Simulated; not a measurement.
**TiP under strains and displacements**

The calculation used DFT PBE, scalar-relativistic, plane waves, PAW.

Cutoff 420 eV; k points 12×12×10 on the computed 4-atom cell (Γ-centred); Gaussian smearing, width 0.10 eV; no spin polarisation.

Reference cell:

```
CELL_PARAMETERS angstrom
4.23391 0.00000 0.00000
-2.11696 3.66667 0.00000
0.00000 0.00000 4.87092
ATOMIC_POSITIONS crystal
Ti 0.66667 0.33333 0.75000
Ti 0.33333 0.66667 0.25000
P 0.33333 0.66667 0.75000
P 0.66667 0.33333 0.25000
```

Each variant moves atoms of this cell by the vectors given, if any (Å), and then applies a symmetric strain (tensor components, Cartesian axes). The reference cell isn't relaxed at this level. Energies are per atom at zero smearing, counted from the lowest variant. Pressure is positive in compression.

1. strain (xx yy zz yz xz xy, %) 3.76 3.76 -5.24 0.00 0.00 0.00
2. strain (xx yy zz yz xz xy, %) -2.02 -2.02 -5.02 0.00 0.00 0.00
3. strain (xx yy zz yz xz xy, %) -0.05 -0.05 5.95 0.00 0.00 0.00
4. strain (xx yy zz yz xz xy, %) 3.59 3.59 6.59 0.00 0.00 0.00

```tsv
variant	ΔE (meV/atom)	P (GPa)	space group
1	38.0	1.28	P6_3/mmc
2	22.2	12.49	P6_3/mmc
3	0.0	-5.15	P6_3/mmc
4	60.6	-10.81	P6_3/mmc
```

Timing: 4 timed runs behind this (PBE single point; inputs of 4 atoms) took 18 to 27 s of wall time each, on one thread (processor not recorded). Launch command: `dft run input.yaml --threads 1 --pin off --max-ram 1331MiB --backend cpu --events-out ev --progress --plain --runs-dir out`. The program was a development build.
